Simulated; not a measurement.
**Ca on a Cd site in CdTe**

All numbers are calculated (PBE, no spin polarisation, no spin-orbit coupling; PAW set soft_2, 420 eV, k-mesh 2×2×2 shifted by half a step), not measured.

The relaxed host crystal (Kohn–Sham gap 0.58 eV):

```
CELL_PARAMETERS angstrom
0.00000 3.31002 3.31002
3.31002 0.00000 3.31002
3.31002 3.31002 0.00000
ATOMIC_POSITIONS crystal
Cd 0.00000 0.00000 0.00000
Te 0.25000 0.25000 0.25000
```

Supercell of 32 atoms, rows of the matrix [[-1,-1,3],[-1,-1,-1],[3,-1,-1]] times the cell vectors; Ca on a Cd site at (0.000, 0.000, 0.000) in fractions of the cell above. Atoms are relaxed at the host's cell.

Q: How does the lattice relax around the defect, and where do the electrons go?

A: Distances from the Ca atom (Å), by shell of the perfect crystal:

```csv
shell,perfect crystal,"relaxed, charge 0"
4 Te,2.87,3.03
```

```
charge  gap of the cell on the mesh (eV)           carriers
     0                              2.21  none in the bands
```

On this mesh the host's own supercell has a gap of 2.17 eV.

Formation energy of the neutral defect: -1.68 eV, taking atoms from and to the elements' standard states (no corrections for gases), so it belongs to those chemical potentials alone.

A negative value doesn't mean that the atoms enter by themselves: with the elements as reservoirs, compounds of them would form first.

Caveats: semilocal functionals make gaps too small, which shifts levels too; small supercell, so energies and levels can be off by tenths of an eV; the atoms kept the symmetry of the start, so a distorted state could lie lower.

Time and hardware: 4 of the runs behind this (inputs of 2 to 32 atoms) needed 1.4 to 82 s of wall time each, on 8 threads of Arm Neoverse V2. Of these: PBE cell relaxation (2 atoms), 1.7 s; PBE single point (32 atoms), 14 s; PBE relaxation (32 atoms), 82 s. The times give a sense of scale, and aren't a controlled comparison. The machines were shared with other jobs. The program was a development build.
